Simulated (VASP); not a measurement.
CaCl2: single point with PBE

The system is CaCl2.

```
Ca Cl
1.0
     0.00000    3.87303    2.51747
     3.87303    0.00000    2.51747
     3.87303    3.87303    0.00000
Ca Cl
1 2
Direct
  0.00000 0.00000 0.00000
  0.25000 0.25000 0.25000
  0.75000 0.75000 0.75000
```

The cell comes from a database or a generator and needn't be the stable form of this composition.

```yaml
Program: VASP 6.6.1
Task: single point
Functional: PBE
Potentials_or_basis: VASP PAW PBE potentials, release 64 (Ca_sv, Cl)
Cutoff: 520 eV
k_mesh: 8 × 8 × 8
Occupations: gaussian, width 0.05 eV
Spin: no spin polarisation
Dipole_correction: no
Further_INCAR_settings: ALGO = Normal; EDIFF = 1e-06; NBANDS = 19
```

The pressure is 8.9 GPa and the band gap on the k mesh is none (metal or under the smearing width).

Stress tensor (GPa, compression positive):
```
-8.86  0.00  0.00
 0.00 -8.86  0.00
 0.00  0.00 44.57
```

Levels at points of the mesh, in eV from the Fermi level:
```tsv
k point	band 9	band 10	band 11	band 12	band 13	band 14	band 15	band 16
(0.00, 0.00, 0.00)	-5.74	-5.10	-5.10	-0.62	-0.01	0.14	1.98	2.00
(0.50, 0.00, 0.00)	-5.62	-5.53	-4.64	-4.52	1.36	1.56	1.60	2.28
(0.50, 0.50, 0.00)	-6.87	-4.13	-4.13	0.07	0.08	1.97	2.18	2.48
(0.50, 0.00, 0.50)	-5.91	-4.88	-3.84	-0.09	0.27	1.37	1.78	1.90
```

Run time: 100 s on 1 thread of Intel(R) Xeon(R) Platinum 8259CL CPU @ 2.50GHz (Skylake/Cascade Lake), on a shared host, peak memory 0.26 GiB.
